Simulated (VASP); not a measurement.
YAs:

```
Y As
1.0
     0.00000    2.91259    2.91259
     2.91259    0.00000    2.91259
     2.91259    2.91259    0.00000
Y As
1 1
Cartesian
  2.9126 2.9126 2.9126
  0.0000 0.0000 0.0000
```

| Item | Value |
| --- | --- |
| Program | VASP 6.6.1 |
| Task | relaxation of cell and atoms |
| Functional | PBE |
| Dispersion | D3(BJ) |
| Potentials or basis | VASP PAW PBE potentials, release 64 (Y_sv, As) |
| Cutoff | 600 eV |
| k mesh | 12 × 12 × 12 |
| Occupations | gaussian, width 0.1 eV |
| Spin | no spin polarisation |

At the start: pressure -2.7 GPa; volume 24.71 Å³/atom.

Problem. How do energy, volume and symmetry change on relaxing?

Solution. Over 3 steps the energy falls by 7.4 meV/atom and the volume is 23.85 Å³/atom (-3.5 %); space group Fm-3m (No. 225, to 0.05 Å).

The path:
| step | energy change (eV) | largest force (eV/Å) | pressure (GPa) | volume (Å³) |
| --- | --- | --- | --- | --- |
| 1 | 0.0000 | 0.0000 | -2.68 | 49.42 |
| 2 | -0.0070 | 0.0000 | 2.16 | 46.52 |
| 3 | -0.0148 | 0.0000 | -0.01 | 47.70 |

Final structure:
```yaml
crystal:
  lattice:
    - [0.00000, 2.87853, 2.87853]
    - [2.87853, 0.00000, 2.87853]
    - [2.87853, 2.87853, 0.00000]
  atoms:
    - { symbol: Y, position: [0.50000, 0.50000, 0.50000] }
    - { symbol: As, position: [0.00000, 0.00000, 0.00000] }
```

Caveat: pairwise dispersion overbinds metals, which lowers pressure and volume.

The PBE+D3(BJ) cell relaxation behind this (2 atoms in its input) needed 1.8 min of wall time on one MPI rank of Intel Xeon Platinum 8488C (Sapphire Rapids). The command was `mpirun -np 1 vasp_std > vasp.out`. The host was shared with other jobs, which can slow a run.
